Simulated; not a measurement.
BaBrF, settings compared

Input:

```yaml
crystal:
  lattice:
    - [4.552535, 0.0, 0.0]
    - [0.0, 4.552535, 0.0]
    - [0.0, 0.0, 7.51451]
  atoms:
    - { symbol: Ba, position: [0.25, 0.25, 0.1911] }
    - { symbol: Ba, position: [0.75, 0.75, 0.8089] }
    - { symbol: Br, position: [0.25, 0.25, 0.6497] }
    - { symbol: Br, position: [0.75, 0.75, 0.3503] }
    - { symbol: F, position: [0.75, 0.25, 0.0] }
    - { symbol: F, position: [0.25, 0.75, 0.0] }
  symmetry: { tolerance: 0.0003 }
kpoints:
  mp_grid: { grid: [4, 4, 3], shift: [0, 0, 0] }
magnetization:
  spin_polarized: false
scf:
  occupations: { method: fermi_dirac }
hamiltonian:
  pseudopotentials: { kind: paw }
  xc: r2scan
basis:
  ecutwfc: 500
output:
  forces: true
  stress: true
  eigenvalues: true
```

The command:

```bash
dft run input.yaml --threads 1 --pin off --max-ram 2560MiB --backend cpu --events-out ev --progress --plain --runs-dir out
```

Origin of the cell: a database entry, scaled a little.

The smearing width isn't typed, so it takes its default of 0.1 eV.

Output of this run (shortened):

```
Pseudopotentials: kind: paw
Pseudopotential: Ba, paw, valence charge 10, recommended cutoff 500 eV (meta_gga), Ba.paw
Pseudopotential: Br, paw, valence charge 7, recommended cutoff 500 eV (meta_gga), Br.paw
Pseudopotential: F, paw, valence charge 7, recommended cutoff 500 eV (meta_gga), F.paw
Functional definition: r2SCAN
  exchange = r2scan_x(k0 = k0, k1 = k1, a1 = a1)
  correlation = r2scan_c
Crystal: 6 atoms, lattice volume = 155.743 Å³
Basis set: ecut = 500 eV, 3959 PW (Γ), exchange–correlation on 144×144×240 points (64 copies of the dense FFT grid, shifted against one another)
Bands: 30, of which v1, the nominal top of the filled ones, is band 24 counted from 1 (23 counted from 0)
Symmetry: 16 space group operations
[… 11 lines left out …]
Initial density: superposition of atomic densities (neutral atoms: chi_scale 0, normalization atom), corrected by the library's trained network
Functional: x = r2scan, c = r2scan; τ floored in thin density (d = 2e-4 eV/Å³)
SCF iter   1: F=—  HF=-19148.882649 eV  Δρ=6.48e-3  dr2=8.18e-2  dr2_τ=6.95e-2
SCF iter   2: F=—  HF=-19148.989117 eV  Δρ=2.91e-3  dr2=8.27e-3  dr2_τ=1.64e-3  defer=19
SCF iter   3: F=—  HF=-19148.987419 eV  Δρ=9.91e-4  dr2=1.79e-3  dr2_τ=1.94e-4  defer=19
SCF iter   4: F=—  HF=-19148.987043 eV  Δρ=2.99e-4  dr2=8.57e-5  dr2_τ=1.13e-5  defer=19
SCF iter   5: F=—  HF=-19148.987100 eV  Δρ=6.12e-5  dr2=4.90e-6  dr2_τ=7.21e-7  defer=19
SCF iter   6: F=—  HF=-19148.987101 eV  Δρ=1.25e-5  dr2=2.00e-7  dr2_τ=2.14e-8  defer=19
SCF iter   7: F=-19148.987102 eV  HF=-19148.987102 eV  Δρ=1.86e-6  dr2=5.30e-9  dr2_τ=6.20e-10
SCF 1 converged in 7 iterations: F = -19148.987102 eV  dr2 = 5.30e-9
SCF converged after 7 iterations
Free energy (F): -19148.987102 eV
Harris-Foulkes:  -19148.987102 eV  (|F-HF|=4.14e-9)
Internal energy: -19148.987102 eV  (E = F + TS)
E sigma→0 (E₀):  -19148.987102 eV
Fermi energy:    7.017231 eV
--- Per-component energies (eV) ---
  E_band       = -207.789583
  E_kinetic    = 1023.583483
  E_local      = -2576.857156  (includes V_loc(G=0)·N_el)
  E_nonlocal   = 396.192140
  E_hartree    = 949.058262
  E_xc         = -978.539520
  E_vxc        = -762.188916  (∫ρ·V_xc dr)
  E_paw        = -15448.879703  (= ΣΔE_a)
  E_vpaw       = -229.851460  (= ΣTr[D̂ρ^β])
  E_aug_tail   = 0.002062  (compensation charges beyond the density's cutoff)
  E_vtau       = 43.212121  (kinetic-family band-sum trace: ∫τ·v_τ [+ j·A + Jᵃ·Aᵃ] dr)
  E_ewald      = -2513.308331
  E_core_change = -0.238339  (= ΣΔE_core)
  E_smearing   = -0.000000  (= −TS)
  Σ components = -19148.987102   (vs F -19148.987102, Δ=0.00e0)
--- Forces (eV/Å), atoms counted from 1 ---
  atom   1  Ba     0.000000     0.000000    -0.099743
  atom   2  Ba     0.000000     0.000000     0.099743
  atom   3  Br     0.000000     0.000000     0.038317
  atom   4  Br     0.000000     0.000000    -0.038317
  atom   5  F      0.000000     0.000000     0.000000
  atom   6  F      0.000000     0.000000     0.000000
  max |Σ_I F_I| component: 0.00e0 eV/Å
--- Stress (GPa, compression-positive) ---
       -0.882086       0.000000       0.000000
        0.000000      -0.882086       0.000000
        0.000000       0.000000      -0.739918
  P = ⅓ Tr σ = -0.8347 GPa (-8.347 kbar)
```

The same input was run again with these changes:

1. `scf.algorithm` default → direct_min; `scf.mixing.preconditioner` default → kerker
2. `basis.ecutwfc` 500 → "51.4 Ry"; `magnetization` { spin_polarized: false } → { spin_polarized: true } (starts: small); typed moments: Ba1 0.2, Ba2 0.2, Br3 0.2, Br4 0.2, F5 0.2, F6 0.2
3. `hamiltonian.xc` r2scan → pbesol
4. `scf.occupations.method` fermi_dirac → gaussian; `scf.occupations.width` default → 0.15; `basis.ecutrho_ratio` default → 12

| run | end | SCF iterations | P (GPa) | max force component (eV/Å) | moment (μB) | ΔE(σ→0) (meV/atom) |
| --- | --- | --- | --- | --- | --- | --- |
| base | converged | 7 | -0.83 | 0.100 | – | 0 |
| 1 | converged | 6 | -0.83 | 0.100 | – | 0.00 |
| 2 | converged | 15 | -0.84 | 0.102 | 0.00 | -2.70 |
| 3 | converged | 6 | -2.37 | 0.152 | – | – |
| 4 | converged | 7 | -0.83 | 0.100 | – | 0.00 |

Energies are compared only where functional, datasets, charge and starting cell are the same.

Run 2: a starting moment was lost.

Time of the base run: 4.2 s of wall time on 1 CPU thread(s) of a shared host, from the program's own first density.
